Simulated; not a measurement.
**¹⁷O fingerprints of the forms of Mg2TiO4**

All values are calculated (DFT, PBE, plane waves and PAW, scalar-relativistic, 420 eV cutoff), not measured. Q(¹⁷O) = -25.58 mb, I = 5/2. The cells come from the Materials Project (computed, not necessarily observed phases), with the atoms as given. Calculated pressures reach 4 GPa in size in them. Spin–orbit coupling is left out.

Q: A calculated ¹⁷O parameter set reads: |C_Q| = 0.488 MHz, η = 0.17 (share 50 %); |C_Q| = 1.72 MHz, η = 0.22 (share 50 %). Which structure does it belong to?
A. Imma, 14 atoms in the cell run; O sites: (1) 2 Ti at 2.02 Å, 2 Mg at 2.03–2.13 Å. (2) 1 Ti at 1.94 Å, 3 Mg at 1.98–2.07 Å.
B. P4_122, 28 atoms in the cell run; O sites: (1) 1 Ti at 1.90 Å, 3 Mg at 1.98–2.09 Å. (2) 2 Ti at 1.97–2.06 Å, 2 Mg at 1.98–2.10 Å.

A: A. Mg2TiO4 in Imma gives |C_Q| = 0.488 MHz, η = 0.17 (share 50 %); |C_Q| = 1.72 MHz, η = 0.22 (share 50 %); there O has 1 Ti at 1.94 Å, 3 Mg at 1.98–2.07 Å or 2 Ti at 2.02 Å, 2 Mg at 2.03–2.13 Å. Mg2TiO4 in P4_122 gives |C_Q| = 0.450 MHz, η = 0.65 (share 50 %); |C_Q| = 0.548 MHz, η = 0.89 (share 50 %); there O has 1 Ti at 1.90 Å, 3 Mg at 1.98–2.09 Å or 2 Ti at 1.97–2.06 Å, 2 Mg at 1.98–2.10 Å.

Cost: of two timed runs behind this (inputs of 14 to 28 atoms), the shorter took 11 s of wall time and the longer 86 s, on one thread of Arm Neoverse V1 or Intel Xeon 6975P-C (Granite Rapids). The hosts were shared with other jobs. The program was a development build.
